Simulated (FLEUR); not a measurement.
# TiNi (Pm-3m) in FLEUR: convergence with lmax

Aim: find how far lmax must go before the results for TiNi settle, at PBEsol. This setting moves, with any that are tied to it; all else stays.

All numbers are computed with FLEUR MaX-R8.1 (later development tree); they aren't measurements. Logs are shortened: lines on timing, memory, paths and dates and some standing lists are left out, and cuts for length are marked.

## Step 1: The structure

The structure is cubic, space group Pm-3m (No. 221). Conventional cell: a = 2.988 Å, b = 2.988 Å, c = 2.988 Å, α = 90.00°, β = 90.00°, γ = 90.00°. Ni (site symmetry m-3m) has 8 Ti at 2.59 Å as nearest neighbours. Ti (site symmetry m-3m) is surrounded by 8 Ni at 2.59 Å.

The cell comes from a database or a generator and needn't be the stable form of this composition.

## Step 2: With lmax 4

inp.xml reads:

```xml
<?xml version="1.0" encoding="UTF-8" standalone="no"?>
<fleurInput fleurInputVersion="0.39">
   <comment>
      TiNi                                                                                                
   </comment>
   <calculationSetup>
      <cutoffs Kmax="4.38" Gmax="13.6" GmaxXC="13.6" numbands="0"/>
      <scfLoop itmax="60" minDistance="0.00001" maxIterBroyd="15" imix="Anderson" alpha="0.05" precondParam="0.0" spinf="2.0" sdNocoIR="T"/>
      <coreElectrons ctail="T" frcor="F" kcrel="0" coretail_lmax="0"/>
      <xcFunctional name="PBEs" relativisticCorrections="F"/>
      <magnetism jspins="2"/>
      <soc l_soc="F" theta="0.0" phi="0.0" spav="F"/>
      <expertModes spex="0" secvar="F"/>
      <geometryOptimization l_f="T" forcealpha="1.0" forcemix="BFGS" epsdisp="0.0005" epsforce="0.0002"/>
      <ldaU l_linMix="F" mixParam="0.05" spinf="1.0"/>
   </calculationSetup>
   <cell>
      <bzIntegration valenceElectrons="30.0" mode="hist" fermiSmearingEnergy="0.00183747">
         <kPointListSelection listName="default-1"/>
         <!-- k-points included here -->
         <xi:include xmlns:xi="http://www.w3.org/2001/XInclude" href="kpts.xml"> </xi:include>
      </bzIntegration>
      <!-- symmetry operations included here -->
      <xi:include xmlns:xi="http://www.w3.org/2001/XInclude" href="sym.xml"> </xi:include>
      <bulkLattice scale="1.0">
         <bravaisMatrix>
            <row-1>    5.6466266278934194     0.0000000000000000     0.0000000000000000</row-1>
            <row-2>    0.0000000000000000     5.6466266278934194     0.0000000000000000</row-2>
            <row-3>    0.0000000000000000     0.0000000000000000     5.6466266278934194</row-3>
         </bravaisMatrix>
      </bulkLattice>
   </cell>
   <atomSpecies>
      <species name="Nickel (Ni1.000" element="Ni" atomicNumber="28">
         <mtSphere radius="2.24" gridPoints="747" logIncrement="0.016"/>
         <atomicCutoffs lmax="4" lnonsphr="3"/>
         <electronConfig flipSpins="F">
            <coreConfig>(1s1/2) (2s1/2) (2p1/2) (2p3/2)</coreConfig>
            <valenceConfig>(3s1/2) (3p1/2) (3p3/2) (4s1/2) (3d3/2) (3d5/2)</valenceConfig>
            <stateOccupation state="(3d3/2)" spinUp="1.6" spinDown="1.6"/>
            <stateOccupation state="(3d5/2)" spinUp="2.9" spinDown="1.9"/>
         </electronConfig>
         <energyParameters s="4" p="4" d="3" f="4"/>
         <lo type="SCLO" l="0" n="3" eDeriv="0"/>
         <lo type="SCLO" l="1" n="3" eDeriv="0"/>
         <lo type="SCLO" l="1" n="3" eDeriv="1"/>
         <lo type="SCLO" l="2" n="3" eDeriv="2"/>
         <lo type="SCLO" l="3" n="4" eDeriv="2"/>
      </species>
      <species name="Titanium (1.001" element="Ti" atomicNumber="22">
         <mtSphere radius="2.24" gridPoints="747" logIncrement="0.016"/>
         <atomicCutoffs lmax="4" lnonsphr="3"/>
         <electronConfig flipSpins="F">
            <coreConfig>(1s1/2) (2s1/2) (2p1/2) (2p3/2)</coreConfig>
            <valenceConfig>(3s1/2) (3p1/2) (3p3/2) (4s1/2) (3d3/2) (3d5/2)</valenceConfig>
            <stateOccupation state="(3d3/2)" spinUp="0.4" spinDown="0.4"/>
            <stateOccupation state="(3d5/2)" spinUp="1.1005" spinDown="0.0995"/>
         </electronConfig>
         <energyParameters s="4" p="4" d="3" f="4"/>
         <lo type="SCLO" l="0" n="3" eDeriv="0"/>
         <lo type="SCLO" l="1" n="3" eDeriv="0"/>
         <lo type="SCLO" l="1" n="3" eDeriv="1"/>
         <lo type="SCLO" l="2" n="3" eDeriv="2"/>
         <lo type="SCLO" l="3" n="4" eDeriv="2"/>
      </species>
   </atomSpecies>
   <atomGroups>
      <atomGroup species="Nickel (Ni1.000">
         <relPos label="                   1">.0000000000 .0000000000 .0000000000</relPos>
         <force calculate="T" relaxXYZ="TTT"/>
      </atomGroup>
      <atomGroup species="Titanium (1.001">
         <relPos label="                   2">1.000/2.000 1.000/2.000 1.000/2.000</relPos>
         <force calculate="T" relaxXYZ="TTT"/>
      </atomGroup>
   </atomGroups>
   <output dos="F" band="F" slice="F">
      <checks vchk="F" cdinf="F"/>
      <bandDOS minEnergy="-.5*Htr" maxEnergy="0.5*Htr" sigma="0.015" storeEVData="T"/>
      <vacuumDOS vacdos="F" integ="F" star="F" nstars="0" locx1="0.0" locy1="0.0" locx2="0.0" locy2="0.0" nstm="0" tworkf="0.0"/>
      <unfoldingBand unfoldBand="F" supercellX="1" supercellY="1" supercellZ="1"/>
      <plotting iplot="0" polar="F">
         <plot TwoD="T" vec1="  1.0  0.0  0.0" vec2="  0.0  1.0  0.0" vec3="  0.0  0.0  1.0" zero="  0.0  0.0  0.0" file="plot"/>
      </plotting>
      <chargeDensitySlicing numkpt="0" minEigenval="0.0" maxEigenval="0.0" nnne="0" pallst="F"/>
      <specialOutput eonly="F"/>
      <moessbauerParams electricFieldGradient="T" isomerShift="T" coreHyperfine="T" valenceHyperfine="T"/>
      <magneticCircularDichroism mcd="F" energyLo="-10.0" energyUp="0.0"/>
   </output>
  <!-- We include the file relax.xml here to enable relaxations (see documentation) -->
  <xi:include xmlns:xi="http://www.w3.org/2001/XInclude" href="relax.xml"> <xi:fallback/> </xi:include>
</fleurInput>
```

crystal.txt reads:

```
TiNi
&input cartesian=F /
2.9880661300  0.0000000000  0.0000000000
0.0000000000  2.9880661300  0.0000000000
0.0000000000  0.0000000000  2.9880661300
1.8897261246
1.0 1.0 1.0

2
28 0.0000000000  0.0000000000  0.0000000000 : 1.000
22 0.5000000000  0.5000000000  0.5000000000 : 1.001

&kpt div1=7 div2=7 div3=7 gamma=T /
```

Potentials or basis: all-electron, FLAPW.

Launch:

```bash
$ inpgen -f crystal.txt -profile fastHighL
$ # inp.xml edited to the form shown
$ fleur_MPI
```

Wall time 63 s (1 thread of Arm Neoverse V2, shared host); peak memory 0.05 GiB.

What came out:

* Free energy: -64558.1957 eV
* Band gap on the k mesh: none (metal or under the smearing width)
* Net moment: 0.00 μB per cell
* Valence electrons inside the program's atomic spheres: Ni 17.03; Ti 10.03 (radii Ni 2.24, Ti 2.24 bohr)

## Step 3: With lmax 5

inp.xml: that of step 2 with these lines changed.

```diff
@@ -35,3 +35,3 @@
          <mtSphere radius="2.24" gridPoints="747" logIncrement="0.016"/>
-         <atomicCutoffs lmax="4" lnonsphr="3"/>
+         <atomicCutoffs lmax="5" lnonsphr="3"/>
          <electronConfig flipSpins="F">
@@ -51,3 +51,3 @@
          <mtSphere radius="2.24" gridPoints="747" logIncrement="0.016"/>
-         <atomicCutoffs lmax="4" lnonsphr="3"/>
+         <atomicCutoffs lmax="5" lnonsphr="3"/>
          <electronConfig flipSpins="F">
```

crystal.txt is that of step 2.

Potentials or basis: all-electron, FLAPW.

Launch:

```bash
$ inpgen -f crystal.txt -profile fastHighL
$ # inp.xml edited to the form shown
$ fleur_MPI
```

Wall time 71 s (1 thread of Arm Neoverse V2, shared host); peak memory 0.05 GiB.

Results:

| Quantity | Value |
| --- | --- |
| Free energy | -64557.8742 eV |
| Band gap on the k mesh | none (metal or under the smearing width) |
| Net moment | 0.00 μB per cell |
| Valence electrons inside the program's atomic spheres | Ni 17.03; Ti 10.03 (radii Ni 2.24, Ti 2.24 bohr) |

## Step 4: With lmax 6

inp.xml: that of step 3 with these lines changed.

```diff
@@ -35,3 +35,3 @@
          <mtSphere radius="2.24" gridPoints="747" logIncrement="0.016"/>
-         <atomicCutoffs lmax="5" lnonsphr="3"/>
+         <atomicCutoffs lmax="6" lnonsphr="4"/>
          <electronConfig flipSpins="F">
@@ -51,3 +51,3 @@
          <mtSphere radius="2.24" gridPoints="747" logIncrement="0.016"/>
-         <atomicCutoffs lmax="5" lnonsphr="3"/>
+         <atomicCutoffs lmax="6" lnonsphr="4"/>
          <electronConfig flipSpins="F">
```

crystal.txt is that of step 3.

Launch:

```bash
$ inpgen -f crystal.txt -profile fastHighL
$ # inp.xml edited to the form shown
$ fleur_MPI
```

Wall time 84 s (1 thread of Arm Neoverse V2, shared host); peak memory 0.05 GiB.

Results:

```
Free energy                                           : -64557.8569 eV
Band gap on the k mesh                                : none (metal or under the smearing width)
Net moment                                            : 0.00 μB per cell
Valence electrons inside the program's atomic spheres : Ni 17.03; Ti 10.03 (radii Ni 2.24, Ti 2.24 bohr)
```

## Step 5: With lmax 7

inp.xml: that of step 4 with these lines changed.

```diff
@@ -35,3 +35,3 @@
          <mtSphere radius="2.24" gridPoints="747" logIncrement="0.016"/>
-         <atomicCutoffs lmax="6" lnonsphr="4"/>
+         <atomicCutoffs lmax="7" lnonsphr="5"/>
          <electronConfig flipSpins="F">
@@ -51,3 +51,3 @@
          <mtSphere radius="2.24" gridPoints="747" logIncrement="0.016"/>
-         <atomicCutoffs lmax="6" lnonsphr="4"/>
+         <atomicCutoffs lmax="7" lnonsphr="5"/>
          <electronConfig flipSpins="F">
```

crystal.txt is that of step 4.

Launch:

```bash
$ inpgen -f crystal.txt -profile fastHighL
$ # inp.xml edited to the form shown
$ fleur_MPI
```

Run time: 91 s. Hardware: 1 thread of Arm Neoverse V2, shared host; peak memory 0.06 GiB.

Results:

- Free energy: -64557.8585 eV
- Band gap on the k mesh: none (metal or under the smearing width)
- Net moment: 0.00 μB per cell
- Valence electrons inside the program's atomic spheres: Ni 17.03; Ti 10.03 (radii Ni 2.24, Ti 2.24 bohr)

## Step 6: With lmax 8

inp.xml: that of step 5 with these lines changed.

```diff
@@ -35,3 +35,3 @@
          <mtSphere radius="2.24" gridPoints="747" logIncrement="0.016"/>
-         <atomicCutoffs lmax="7" lnonsphr="5"/>
+         <atomicCutoffs lmax="8" lnonsphr="6"/>
          <electronConfig flipSpins="F">
@@ -51,3 +51,3 @@
          <mtSphere radius="2.24" gridPoints="747" logIncrement="0.016"/>
-         <atomicCutoffs lmax="7" lnonsphr="5"/>
+         <atomicCutoffs lmax="8" lnonsphr="6"/>
          <electronConfig flipSpins="F">
```

crystal.txt is that of step 5.

Potentials or basis: all-electron, FLAPW.

Launch:

```bash
$ inpgen -f crystal.txt -profile fastHighL
$ # inp.xml edited to the form shown
$ fleur_MPI
```

It took 1.8 min on 1 thread of Arm Neoverse V2, shared host; peak memory 0.06 GiB.

Results:

```yaml
Free_energy: -64557.8625 eV
Band_gap_on_the_k_mesh: none (metal or under the smearing width)
Net_moment: 0.00 μB per cell
Valence_electrons_inside_the_program's_atomic_spheres: Ni 17.03; Ti 10.03 (radii Ni 2.24, Ti 2.24 bohr)
```

## Step 7: With lmax 10

inp.xml: that of step 6 with these lines changed.

```diff
@@ -35,3 +35,3 @@
          <mtSphere radius="2.24" gridPoints="747" logIncrement="0.016"/>
-         <atomicCutoffs lmax="8" lnonsphr="6"/>
+         <atomicCutoffs lmax="10" lnonsphr="8"/>
          <electronConfig flipSpins="F">
@@ -51,3 +51,3 @@
          <mtSphere radius="2.24" gridPoints="747" logIncrement="0.016"/>
-         <atomicCutoffs lmax="8" lnonsphr="6"/>
+         <atomicCutoffs lmax="10" lnonsphr="8"/>
          <electronConfig flipSpins="F">
```

crystal.txt is that of step 6.

Launch:

```bash
$ inpgen -f crystal.txt -profile fastHighL
$ # inp.xml edited to the form shown
$ fleur_MPI
```

Run time: 2.5 min. Hardware: 1 thread of Arm Neoverse V2, shared host; peak memory 0.07 GiB.

Results:

```
Free energy                                           : -64557.8640 eV
Band gap on the k mesh                                : none (metal or under the smearing width)
Net moment                                            : 0.00 μB per cell
Valence electrons inside the program's atomic spheres : Ni 17.03; Ti 10.03 (radii Ni 2.24, Ti 2.24 bohr)
```

## Step 8: With lmax 12

inp.xml: that of step 7 with these lines changed.

```diff
@@ -35,3 +35,3 @@
          <mtSphere radius="2.24" gridPoints="747" logIncrement="0.016"/>
-         <atomicCutoffs lmax="10" lnonsphr="8"/>
+         <atomicCutoffs lmax="12" lnonsphr="8"/>
          <electronConfig flipSpins="F">
@@ -51,3 +51,3 @@
          <mtSphere radius="2.24" gridPoints="747" logIncrement="0.016"/>
-         <atomicCutoffs lmax="10" lnonsphr="8"/>
+         <atomicCutoffs lmax="12" lnonsphr="8"/>
          <electronConfig flipSpins="F">
```

crystal.txt is that of step 7.

Potentials or basis: all-electron, FLAPW.

Launch:

```bash
$ inpgen -f crystal.txt -profile fastHighL
$ # inp.xml edited to the form shown
$ fleur_MPI
```

The program printed:

```text
Welcome to FLEUR        (www.flapw.de)
      MaX-Release 8.1          (www.max-centre.eu)

 ========== k-point set info ==========
 Selected k-point list: default-1
 k-point list type: mesh
 7 x 7 x 7
 Number of k points: 20

 ------------Calculation Setup---------------------------
 Number of MPI-tasks      :            1
 Number of PE/node        :            1
 Number of OMP-threads    :            1
 Most efficient MPI parallelization for:
           1           2           4           5          10          20
 Additional eigenvalue parallelization possible
 Number of basis functions:          341
 Approximate size of matrices (H+S) per k-point:         0.002 GB
 --------------------------------------------------------
 Iteration:     1   Distance:      23.57728500 me/bohr^3
 Iteration:     2   Distance:      21.14506598 me/bohr^3
 Iteration:     3   Distance:      15.75064779 me/bohr^3
 Iteration:     4   Distance:      28.32672572 me/bohr^3
 Iteration:     5   Distance:      10.01644011 me/bohr^3
 Iteration:     6   Distance:       8.70627891 me/bohr^3
 Iteration:     7   Distance:      10.01446039 me/bohr^3
 Iteration:     8   Distance:      11.36467981 me/bohr^3
 Iteration:     9   Distance:      12.49895703 me/bohr^3
 Iteration:    10   Distance:       8.19027893 me/bohr^3
[... 22 lines left out ...]
 Iteration:    33   Distance:       0.00129927 me/bohr^3
 Iteration:    34   Distance:       0.00080578 me/bohr^3
 Iteration:    35   Distance:       0.00074750 me/bohr^3
 Iteration:    36   Distance:       0.00022336 me/bohr^3
 Iteration:    37   Distance:       0.00004548 me/bohr^3
 Iteration:    38   Distance:       0.00007581 me/bohr^3
 Iteration:    39   Distance:       0.00012714 me/bohr^3
 Iteration:    40   Distance:       0.00002109 me/bohr^3
 Iteration:    41   Distance:       0.00001813 me/bohr^3
 Iteration:    42   Distance:       0.00000299 me/bohr^3

 ********************************************************************
 Run finished successfully
 Stop message:
   Structural relaxation: Done
 ********************************************************************
```

Run time: 3.4 min. Hardware: 1 thread of Arm Neoverse V2, shared host; peak memory 0.09 GiB.

Results:

| Item | Value |
| --- | --- |
| Free energy | -64557.8639 eV |
| Band gap on the k mesh | none (metal or under the smearing width) |
| Net moment | 0.00 μB per cell |
| Valence electrons inside the program's atomic spheres | Ni 17.03; Ti 10.03 (radii Ni 2.24, Ti 2.24 bohr) |

## Step 9: Summary

| lmax | energy less the tightest run, at zero smearing (meV/atom) | SCF cycles | CPU time (s) | peak memory (GiB) |
| --- | --- | --- | --- | --- |
| 4 | -165.73 | 38 | 63 | 0.05 |
| 5 | -5.15 | 40 | 71 | 0.05 |
| 6 | 3.51 | 41 | 84 | 0.05 |
| 7 | 2.70 | 41 | 91 | 0.06 |
| 8 | 0.70 | 42 | 110 | 0.06 |
| 10 | -0.03 | 43 | 150 | 0.07 |
| 12 | 0.00 | 43 | 210 | 0.09 |

Against the tightest run, the energy stays within 1 meV/atom from 8 on. The tightest run that finished is the yardstick and may itself not be fully converged.
